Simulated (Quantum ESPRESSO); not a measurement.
A run of Quantum ESPRESSO 7.5 is set up as follows.

File pw.in:

```
&CONTROL
  calculation = 'scf'
  prefix = 'pwscf'
  outdir = './tmp'
  pseudo_dir = './pseudo'
  tprnfor = .true.
  tstress = .true.
  disk_io = 'nowf'
/
&SYSTEM
  ibrav = 0
  nat = 2
  ntyp = 2
  ecutwfc = 55
  ecutrho = 440
  nbnd = 10
  occupations = 'smearing'
  smearing = 'fd'
  degauss = 0.00367493
/
&ELECTRONS
  conv_thr = 4d-10
  electron_maxstep = 120
  mixing_beta = 0.5
/
ATOMIC_SPECIES
O     15.9990 O.pbe-n-kjpaw_psl.0.1.UPF
Li     6.9400 li_pbe_v1.4.uspp.F.UPF
CELL_PARAMETERS angstrom
   2.6716060000    0.0000000000    0.0000000000
   0.0000000000    2.6716060000    0.0000000000
   0.0000000000    0.0000000000    2.1318820000
ATOMIC_POSITIONS crystal
O      0.5025760000    0.4870040000    0.4942330000
Li     0.0144600000    0.0163860000   -0.0179770000
K_POINTS automatic
10 10 12 0 0 0
```

Potentials or basis: SSSP 1.3 efficiency PBE.

Launch:

```bash
$ OMP_NUM_THREADS=1 pw.x -in pw.in > pw.out
```

Task: What does it give for the largest force?

Result: 0.125 eV/Å.

Task: Estimate the band gap on the k mesh.

Result: None (metal or under the smearing width).

Task: Predict the pressure.

Result: -1.3 GPa.

Stress tensor (GPa, compression positive):
```
 0.56  0.31 -0.06
 0.31  0.40 -0.14
-0.06 -0.14 -4.98
```

Caveat: an odd number of electrons without spin polarisation forces a metal; a magnetic or distorted state may lie lower.

A run of the PBE single point behind this (2 atoms in its input) needed 38 s on one thread of Arm Neoverse V2. The host was shared, so the time is rough.
